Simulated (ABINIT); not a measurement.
# Cu (P-1) in ABINIT: optical spectrum with LDA

Aim: the optical spectrum of Cu with LDA.

All numbers are computed with ABINIT 10.8.3 (patched build); they aren't measurements. Logs are shortened: lines on timing, memory, paths and dates and some standing lists are left out, and cuts for length are marked. The log counts tension as positive stress, the text compression.

**1. Starting point**

The typed cell holds 1 atom: a = 2.565 Å, b = 2.598 Å, c = 2.506 Å, α = 59.95°, β = 60.31°, γ = 59.68°.

**2. Optical spectrum, LDA**

run.abi reads:

```
# Datasets
ndtset 3

# Pseudopotentials
pp_dirpath "./"
pseudos "Cu.hgh"

# Structure
structure "poscar:POSCAR"
natom 1
chkprim 0
chksymtnons 0
tolsym 1.0e-6

# Plane-wave basis
ecut 15.0

# k points
ngkpt 18 16 18
nshiftk 1
shiftk 0.0 0.0 0.0
istwfk *1

# Exchange and correlation
ixc 7

# Bands and occupations
occopt 6
tsmear 0.2 eV

# SCF cycle
nstep 80
nnsclo 3

# Output
iomode 3
prteig 0
prtebands 0

# Dataset 1: ground state
nband1 5
tolvrs1 1.0e-12
prtden1 1
prtwf1 0
kptopt1 1

# Dataset 2: empty bands at fixed density
iscf2 -3
getden2 1
nband2 12
nbdbuf2 4
tolwfr2 1.0e-12
nstep2 120
prtden2 0
kptopt2 1

# Dataset 3: wave functions and velocity matrix elements in the full zone
optdriver3 8
wfk_task3 "wfk_optics_fullbz"
getwfk3 2
nband3 8
kptopt3 1
prtevk3 1
inclvkb3 2
```

POSCAR reads:

```
Cu
1.0
   -0.0044255800      1.7884307700      1.8385346600
    1.8229069400     -0.0174867600      1.8515958300
    1.7828182100      1.7614032200      0.0226019700
Cu
1
Direct
    0.0000000000      0.0000000000      0.0000000000  Cu
```

optic.abi reads:

```
&FILES
 ddkfile_1 = 'runo_DS3_1_EVK.nc',
 ddkfile_2 = 'runo_DS3_2_EVK.nc',
 ddkfile_3 = 'runo_DS3_3_EVK.nc',
 wfkfile = 'runo_DS3_WFK.nc'
/
&PARAMETERS
 broadening = 0.005512,
 domega = 0.002,
 maxomega = 0.8,
 scissor = 0.000000,
 tolerance = 0.002
/
&COMPUTATIONS
 num_lin_comp = 3,
 lin_comp = 11,22,33,
 num_nonlin_comp = 0
/
```

Potentials or basis: HGH LDA.

Launch:

```sh
mpirun --bind-to none -np 4 abinit run.abi > log 2>&1
optic optic.abi > optic.log 2>&1
```

run.abo:

```text
.Version 10.8.3 of ABINIT
 DATASET    1 : space group P-1 (#  2); Bravais aP (primitive triclinic)
================================================================================
 Values of the parameters that define the memory need for DATASET  1.
     intxc =       0    ionmov =       0      iscf =       7    lmnmax =       6
     lnmax =       6     mgfft =      18  mpssoang =       3    mqgrid =    3001
     natom =       1  nloc_mem =       1    nspden =       1   nspinor =       1
    nsppol =       1      nsym =       2    n1xccc =       0    ntypat =       1
    occopt =       6   xclevel =       1
       mpw =         230          nfft =        5832          nkpt =        2596
================================================================================
================================================================================
[... 13 lines left out ...]
 DATASET    3 : space group P-1 (#  2); Bravais aP (primitive triclinic)
================================================================================
 Values of the parameters that define the memory need for DATASET  3.
     intxc =       0    ionmov =       0      iscf =       7    lmnmax =       6
     lnmax =       6     mgfft =      18  mpssoang =       3    mqgrid =    3001
     natom =       1  nloc_mem =       1    nspden =       1   nspinor =       1
    nsppol =       1      nsym =       2    n1xccc =       0    ntypat =       1
    occopt =       6   xclevel =       1
       mpw =         230          nfft =        5832          nkpt =        2596
================================================================================
================================================================================

--------------------------------------------------------------------------------
------------- Echo of variables that govern the present computation ------------
--------------------------------------------------------------------------------
 -outvars: echo values of preprocessed input variables --------
            acell      1.0000000000E+00  1.0000000000E+00  1.0000000000E+00 Bohr
              amu      6.35460000E+01
          chkprim           0
      chksymtnons           0
             ecut      1.50000000E+01 Hartree
           getden1          0
           getden2          1
           getden3          0
           getwfk1          0
           getwfk2          0
           getwfk3          2
             iscf1          7
             iscf2         -3
             iscf3          7
                       outvar_i_n : Printing only first  50 k-points.
              ixc           7
           jdtset        1    2    3
                       outvar_i_n : Printing only first  50 k-points.
         kptrlatt       18    0    0      0   16    0      0    0   18
          kptrlen      7.85643465E+01
            natom           1
            nband1          5
            nband2         12
            nband3          8
           nbdbuf1          0
           nbdbuf2          4
           nbdbuf3          0
           ndtset           3
            ngfft          18      18      18
             nkpt        2596
           nnsclo           3
            nstep1         80
            nstep2        120
            nstep3         80
             nsym           2
           ntypat           1
                       prtocc : prtvol=0, do not print more k-points.
                       prtocc : prtvol=0, do not print more k-points.
                       prtocc : prtvol=0, do not print more k-points.
           occopt           6
        optdriver1          0
        optdriver2          0
        optdriver3          8
           prtden1          1
           prtden2          0
           prtden3          1
        prtebands           0
           prteig           0
           prtevk1          0
           prtevk2          0
           prtevk3          1
            prtwf1          0
            prtwf2          1
            prtwf3          1
            rprim     -8.3631341483E-03  3.3796443504E+00  3.4743269804E+00
                       3.4447948696E+00 -3.3045187229E-02  3.4990090146E+00
                       3.3690381492E+00  3.3285696831E+00  4.2711533206E-02
          spgroup           2
           tolsym      1.00000000E-06
           tolvrs1     1.00000000E-12
           tolvrs2     0.00000000E+00
           tolvrs3     0.00000000E+00
           tolwfr1     0.00000000E+00
           tolwfr2     1.00000000E-12
           tolwfr3     0.00000000E+00
           tsmear      7.34986444E-03 Hartree
            typat      1
         wfk_task1          0
         wfk_task2          0
         wfk_task3          7
                       outvars : Printing only first  50 k-points.
            znucl       29.00000

================================================================================

 chkinp: Checking input parameters for consistency, jdtset=   1.

 chkinp: Checking input parameters for consistency, jdtset=   2.
[... 6 lines left out ...]
--- !DatasetInfo
iteration_state: {dtset: 1, }
dimensions: {natom: 1, nkpt: 2596, mband: 5, nsppol: 1, nspinor: 1, nspden: 1, mpw: 230, }
cutoff_energies: {ecut:  15.0, pawecutdg:  -1.0, }
electrons: {nelect:   1.00000000E+00, charge:   0.00000000E+00, occopt:   6.00000000E+00, tsmear:   7.34986444E-03, }
meta: {optdriver: 0, ionmov: 0, optcell: 0, iscf: 7, paral_kgb: 0, }
[... 137 lines left out ...]
- sigma(1 1)=  7.57044017E+01  sigma(3 2)=  3.65655791E-01
- sigma(2 2)=  7.53407334E+01  sigma(3 1)=  5.15205901E-01
- sigma(3 3)=  7.60721471E+01  sigma(2 1)= -6.84692057E-01

================================================================================
== DATASET  2 ==================================================================

--- !DatasetInfo
iteration_state: {dtset: 2, }
dimensions: {natom: 1, nkpt: 2596, mband: 12, nsppol: 1, nspinor: 1, nspden: 1, mpw: 230, }
cutoff_energies: {ecut:  15.0, pawecutdg:  -1.0, }
electrons: {nelect:   1.00000000E+00, charge:   0.00000000E+00, occopt:   6.00000000E+00, tsmear:   7.34986444E-03, }
meta: {optdriver: 0, ionmov: 0, optcell: 0, iscf: -3, paral_kgb: 0, }
...

 mkfilename : getden/=0, take file _DEN from output of DATASET   1.

 Exchange-correlation functional for the present dataset will be:
  LDA: Perdew-Wang 92 LSD fit to Ceperley-Alder data - ixc=7
  J.P.Perdew and Y.Wang, PRB 45, 13244 (1992)

 Real(R)+Recip(G) space primitive vectors, cartesian coordinates (Bohr,Bohr^-1):
 R(1)= -0.0083631  3.3796444  3.4743270  G(1)= -0.1462142  0.1461270  0.1453288
 R(2)=  3.4447949 -0.0330452  3.4990090  G(2)=  0.1433533 -0.1469346  0.1432754
 R(3)=  3.3690381  3.3285697  0.0427115  G(3)=  0.1498809  0.1506013 -0.1461364
 Unit cell volume ucvol=  7.9664668E+01 bohr^3
 Angles (23,13,12)=  5.99514024E+01  6.03121818E+01  5.96762662E+01 degrees

 getcut: wavevector=  0.0000  0.0000  0.0000  ngfft=  18  18  18
         ecut(hartree)=     15.000   => boxcut(ratio)=   2.10758
--------------------------------------------------------------------------------

================================================================================

--- !BeginCycle
iteration_state: {dtset: 2, }
solver: {iscf: -3, nstep: 120, nline: 4, wfoptalg: 0, }
tolerances: {tolwfr: 1.00E-12, }
...

     iter   Etot(hartree)      deltaE(h)  residm     vres2
 Non-SCF case, kpt    1 (  0.00000  0.00000  0.00000), residuals and eigenvalues=
  3.98E-15  2.12E-14  2.14E-13  8.53E-14  1.46E-13  3.72E-13  1.59E-13  4.86E-13
  2.73E-12  6.90E-09  1.31E-07  1.15E-07
 -3.9951E-01  9.2166E-01  9.4339E-01  9.8021E-01  9.8304E-01  1.0026E+00
  1.0218E+00  1.0694E+00  1.2788E+00  1.3690E+00  1.3925E+00  1.4242E+00
 prteigrs : prtvol=0 or 1, do not print more k-points.

--- !ResultsGS
iteration_state: {dtset: 2, }
comment   : Summary of ground state results
lattice_vectors:
- [ -0.0083631,   3.3796444,   3.4743270, ]
- [  3.4447949,  -0.0330452,   3.4990090, ]
- [  3.3690381,   3.3285697,   0.0427115, ]
lattice_lengths: [   4.84696,    4.91027,    4.73620, ]
lattice_angles: [ 59.951,  60.312,  59.676, ] # degrees, (23, 13, 12)
lattice_volume:   7.9664668E+01
convergence: {deltae:  0.000E+00, res2:  0.000E+00, residm:  1.000E-12, diffor:  0.000E+00, }
etotal    :  -5.10717933E-01
entropy   :   0.00000000E+00
fermie    :  -1.53802715E-01
cartesian_stress_tensor: null
pressure_GPa: null
xred      :
- [  0.0000E+00,   0.0000E+00,   0.0000E+00, Cu]
cartesian_forces: null
force_length_stats: {min: null, max: null, mean: null, }
...

 Integrated electronic density in atomic spheres:
 ------------------------------------------------
 Atom  Sphere_radius  Integrated_density
    1        2.00000          0.33686086
================================================================================

 ----iterations are completed or convergence reached----

 Mean square residual over all n,k,spin=   22.055E-14; max=  10.000E-13
 reduced coordinates (array xred) for    1 atoms
       0.000000000000      0.000000000000      0.000000000000

 cartesian coordinates (angstrom) at end:
    1      0.00000000000000     0.00000000000000     0.00000000000000
 length scales=  1.000000000000  1.000000000000  1.000000000000 bohr
              =  0.529177210544  0.529177210544  0.529177210544 angstroms
 Eigenvalues (hartree) for nkpt=2596  k points:
 kpt#   1, nband= 12, wtk=  0.00019, kpt=  0.0000  0.0000  0.0000 (reduced coord)
  -0.39951    0.92166    0.94339    0.98021    0.98304    1.00261    1.02181    1.06937
   1.27882    1.36895    1.39246    1.42421
      occupation numbers for kpt#   1
   2.00000    0.00000    0.00000    0.00000    0.00000    0.00000    0.00000    0.00000
   0.00000    0.00000    0.00000    0.00000
 prteigrs : prtvol=0 or 1, do not print more k-points.

--- !EnergyTerms
iteration_state     : {dtset: 2, }
comment             : Components of total free energy in Hartree
kinetic             :  2.04361945094370E-01
hartree             :  1.81313044198479E-03
xc                  : -2.14170806444054E-01
Ewald energy        : -3.35586129455707E-01
psp_core            :  2.65320070716216E-02
local_psp           :  3.43123440428963E-02
non_local_psp       : -2.27985956353156E-01
internal            : -5.10723465602045E-01
'-kT*entropy'       :  5.53225676309584E-06
total_energy        : -5.10717933345281E-01
...

--- !EnergyTermsDC
iteration_state     : {dtset: 2, }
comment             : '"Double-counting" decomposition of free energy'
band_energy         : -2.64426439698056E-01
Ewald energy        : -3.35586129455707E-01
psp_core            :  2.65320070716216E-02
xc_dc               :  6.27570966173949E-02
internal            : -5.10723465464746E-01
'-kT*entropy'       :  5.53225676309584E-06
total_energy_dc     : -5.10717933207983E-01
...

================================================================================
== DATASET  3 ==================================================================

--- !DatasetInfo
iteration_state: {dtset: 3, }
dimensions: {natom: 1, nkpt: 2596, mband: 8, nsppol: 1, nspinor: 1, nspden: 1, mpw: 230, }
cutoff_energies: {ecut:  15.0, pawecutdg:  -1.0, }
electrons: {nelect:   1.00000000E+00, charge:   0.00000000E+00, occopt:   6.00000000E+00, tsmear:   7.34986444E-03, }
meta: {optdriver: 8, wfk_task: 7, }
...

 mkfilename : getwfk/=0, take file _WFK from output of DATASET   2.

 Exchange-correlation functional for the present dataset will be:
  LDA: Perdew-Wang 92 LSD fit to Ceperley-Alder data - ixc=7
  J.P.Perdew and Y.Wang, PRB 45, 13244 (1992)

--------------------------------------------------------------------------------

 Computation of velocity matrix elements (DDK)

 Parameters extracted from the Abinit header:
    ecut:     15.0
    nkpt:    5184
    mband:   12
    nsppol:  1
    nspinor: 1
    useylm:  0
    inclvkb: 2
    bmin: 1, bmax: 12
    Computing diagonal and off-diagonal matrix elements
    Between band index bmin: 1, bmax: 12

== END DATASET(S) ==============================================================
================================================================================

 -outvars: echo values of variables after computation  --------
            acell      1.0000000000E+00  1.0000000000E+00  1.0000000000E+00 Bohr
           etotal1    -5.1071793321E-01
           etotal2    -5.1071793321E-01
           etotal3     0.0000000000E+00
            fcart1    -0.0000000000E+00 -0.0000000000E+00 -0.0000000000E+00
            fcart3     0.0000000000E+00  0.0000000000E+00  0.0000000000E+00
            rprim     -8.3631341483E-03  3.3796443504E+00  3.4743269804E+00
                       3.4447948696E+00 -3.3045187229E-02  3.4990090146E+00
                       3.3690381492E+00  3.3285696831E+00  4.2711533206E-02
           strten1     2.5731403118E-03  2.5607794784E-03  2.5856397266E-03
                       1.2428387710E-05  1.7511492648E-05 -2.3272209999E-05
           strten3     0.0000000000E+00  0.0000000000E+00  0.0000000000E+00
                       0.0000000000E+00  0.0000000000E+00  0.0000000000E+00
 Calculation completed.
```

Wall time 42 s (4 MPI ranks of Arm Neoverse V2, shared host); peak memory 1.1 GiB.

What came out:

```yaml
Free_energy: -13.8973 eV
Pressure: -75.7 GPa
Band_gap_on_the_k_mesh: none (metal or under the smearing width)
```

Dielectric function (mean over the directions given):
| energy (eV) | real part | imaginary part |
| --- | --- | --- |
| 0.33 | 1.06 | 0.00 |
| 0.76 | 1.06 | 0.00 |
| 1.31 | 1.06 | 0.00 |
| 1.74 | 1.06 | 0.00 |
| 2.29 | 1.06 | 0.00 |
| 2.83 | 1.07 | 0.00 |
| 3.27 | 1.08 | 0.00 |
| 3.81 | 1.10 | 0.03 |
| 4.25 | 1.09 | 0.01 |
| 4.79 | 1.15 | 0.05 |
| 5.33 | 1.04 | 0.15 |
| 5.77 | 1.03 | 0.06 |
| 6.31 | 1.07 | 0.07 |
| 6.75 | 1.02 | 0.13 |
| 7.29 | 0.99 | 0.06 |
| 7.84 | 1.02 | 0.06 |
| 8.27 | 0.99 | 0.08 |
| 8.82 | 0.97 | 0.05 |
| 9.36 | 1.00 | 0.04 |
| 9.80 | 0.99 | 0.06 |
| 10.34 | 0.97 | 0.04 |
| 10.78 | 0.99 | 0.03 |
| 11.32 | 0.98 | 0.04 |
| 11.86 | 0.98 | 0.02 |
| 12.30 | 0.99 | 0.02 |
| 12.84 | 0.99 | 0.02 |
| 13.28 | 0.98 | 0.02 |
| 13.82 | 0.99 | 0.01 |
| 14.37 | 0.99 | 0.02 |
| 14.80 | 0.99 | 0.01 |
| 15.35 | 0.99 | 0.01 |
| 15.89 | 0.99 | 0.02 |
| 16.33 | 0.99 | 0.02 |
| 16.87 | 0.99 | 0.01 |
| 17.31 | 0.99 | 0.01 |
| 17.85 | 0.99 | 0.01 |
| 18.39 | 1.00 | 0.01 |
| 18.83 | 1.00 | 0.01 |
| 19.38 | 1.00 | 0.01 |
| 19.92 | 1.00 | 0.01 |

Caveat: the intraband (Drude) term is left out; the pressure on the cell as given is tens of GPa; spectra need much finer meshes, so this one isn't converged; independent-particle spectra lack excitons; HGH potentials are hard and often keep d shells in the core, so these values are rough.
